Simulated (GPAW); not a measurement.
Runs of GPAW 26.7.0 on MgB2. The structure is hexagonal, space group P6/mmm (No. 191). The conventional cell has a = 3.085 Å, b = 3.085 Å, c = 3.523 Å, α = 90.00°, β = 90.00°, γ = 120.00°. Mg (site symmetry 6/mmm) is surrounded by 12 B at 2.51 Å. B (site symmetry -6m2) has 3 B at 1.78 Å as nearest neighbours. 

```tsv
task	level	potentials or basis	cell	k mesh	cutoff (eV)	maxiter	exx fraction	optimizer	fmax	max steps	mesh quality	gap on the mesh (eV)	pressure (GPa)	relaxed volume (Å³/atom)
single point	PBE	GPAW PAW data sets (gpaw-data 1.2.1), pw	as given	8 × 8 × 6	600	80	-	-	-	-	not flagged	none	-1.1	-
single point	TB-mBJ	GPAW PAW data sets for LDA (gpaw-data 1.2.1), pw	as given	7 × 7 × 5	800	150	-	-	-	-	not flagged	none	-	-
hybrid scf	r2SCAN0+D3(BJ)	GPAW PAW data sets (gpaw-data 1.2.1), pw	as given	4 × 4 × 3	600	40	0.25	-	-	-	coarse	none	-	-
relaxation of cell and atoms	SOGGA	PAW data sets generated in the run's folder for this functional, pw	relaxed	7 × 7 × 5	800	150	-	BFGS	0.02 eV/Å	40	not flagged	none	-0.1	9.45
band structure	AM05	PAW data sets generated in the run's folder for this functional, pw	as given	7 × 7 × 5	800	150	-	-	-	-	not flagged	-	(a)	-
relaxation of cell and atoms	OLYP+D3(BJ)	PAW data sets generated in the run's folder for this functional, pw	relaxed	7 × 7 × 5	800	150	-	FIRE	0.02 eV/Å	100	not flagged	none	0.0	8.71
```

Alike in all rows: no spin polarisation; smearing fermi-dirac 0.05 eV.

Q: Estimate the missing entries.

A: (a) -3.6.

Caveats: some runs use coarse meshes; the PAW data sets were made with another functional, which shifts forces and pressure a little (some runs); pairwise dispersion overbinds metals, which lowers pressure and volume (some runs); the real-space grid changes only in steps as the cell moves (some runs); the cutoff is short for stress and forces, so pressures can be off by a GPa or more (some runs); a model potential gives levels but no total energy (some runs); exact exchange converges slowly with the k mesh, and this mesh is small (some runs); the scaled meta-GGA exchange is a class typed in the script (some runs).

A gap of «none» marks a metal or a gap under the smearing width.

Time and hardware: 6 timed runs behind this (inputs of 3 atoms) took 10 s to 20 min of wall time each (median 49 s), on one thread of Arm Neoverse V1 or Arm Neoverse V2. Of these: PBE single point, 10 s; AM05 band structure, 32 s; TB-mBJ single point, 44 s; SOGGA cell relaxation, 54 s; OLYP+D3(BJ) cell relaxation, 2.4 min. The times give a sense of scale, and aren't a controlled comparison. The hosts were shared, so the times are rough.
